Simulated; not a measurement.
Cs$_{2}$AgSbBr$_{6}$ (space group Fm-3m) relaxed with several functionals (plane waves to 420 eV, scalar-relativistic PAW, no spin-orbit coupling, symmetry kept). The database cell has 36.83 Å³/atom; its temperature or method isn't stated, so the comparison with it is no error of the functional. No moments.

```json
{"functional": "PBE", "conventional cell": "a = 11.378 Å, b = 11.378 Å, c = 11.378 Å, α = 90.00°, β = 90.00°, γ = 90.00°", "V (Å³/atom)": "36.83", "against the database cell (%)": "0.0", "gap on mesh (eV)": "0.89", "largest moment (μB)": "0.00"}
{"functional": "PBEsol", "conventional cell": "a = 11.082 Å, b = 11.082 Å, c = 11.082 Å, α = 90.00°, β = 90.00°, γ = 90.00°", "V (Å³/atom)": "34.02", "against the database cell (%)": "-7.6", "gap on mesh (eV)": "0.64", "largest moment (μB)": "0.00"}
{"functional": "PBE+D3(BJ)", "conventional cell": "a = 11.199 Å, b = 11.199 Å, c = 11.199 Å, α = 90.00°, β = 90.00°, γ = 90.00°", "V (Å³/atom)": "35.12", "against the database cell (%)": "-4.7", "gap on mesh (eV)": "0.79", "largest moment (μB)": "0.00"}
```

Time and hardware: 3 of the runs behind this (inputs of 10 atoms) took 23 to 91 s of wall time each, on 2 threads of Arm Neoverse V1 or Intel Xeon at 2.5 GHz (Skylake/Cascade Lake). The hosts were shared, so the times are rough. The program was a development build.
